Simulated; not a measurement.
Crystal: Sn.

```
Sn
1.0
    -1.89465    1.89465    1.89465
     1.89465   -1.89465    1.89465
     1.89465    1.89465   -1.89465
Sn
1
Cartesian
  0.0000 0.0000 0.0000
```

This isn't the form of Sn at room conditions, which is tetragonal (white tin).

- Program: an electronic-structure code
- Task: relaxation of cell and atoms
- Functional: HF
- Potentials or basis: built-in PAW
- Cutoff: 420 eV (not typed: the program's choice for these potentials)
- k mesh: 5 × 5 × 5
- Occupations: fermi-dirac, width 0.05 eV
- Spin: no spin polarisation

At the start: volume 27.20 Å³/atom.

Q: How do energy, volume and symmetry change on relaxing?

A: It ends after 6 steps and the volume is 33.40 Å³/atom (+22.8 %); space group Im-3m (No. 229, to 0.05 Å).

The path:
```
step  energy change (eV)  largest force (eV/Å)  volume (Å³)
   1              0.0000                0.0000        27.20
   2             -0.1646                0.0000        31.38
   3             -0.1798                0.0000        32.68
   4             -0.1814                0.0000        33.47
   5             -0.1814                0.0000        33.40
   6             -0.1837                0.0000        33.40
```

Final structure:
```xyz
1
Lattice="-2.0288 2.0288 2.0288 2.0288 -2.0288 2.0288 2.0288 2.0288 -2.0288" Properties=species:S:1:pos:R:3 pbc="T T T"
Sn    0.0000    0.0000    0.0000
```

Caveat: the k mesh is coarse (spacing up to 0.47 Å⁻¹), so the values aren't converged, least of all with exact exchange; the volume moved by over 15 %; the plane-wave basis is chosen anew once the cell has moved, so the energies of steps on either side of that aren't comparable; the PAW data sets come from PBE, with cores solved anew for the run's functional, which leaves a small shift of forces and pressure.

A run of the HF cell relaxation behind this needed 63 s of wall time on 2 threads of Intel Xeon Platinum 8259CL (Skylake/Cascade Lake), with a peak memory of 0.64 GiB. Launch command: `dft run input.yaml --threads 2 --pin off --max-ram 5632MiB --backend cpu --events-out ev --progress --plain --runs-dir out`. The host was shared, so the time is rough. The program was a development build.
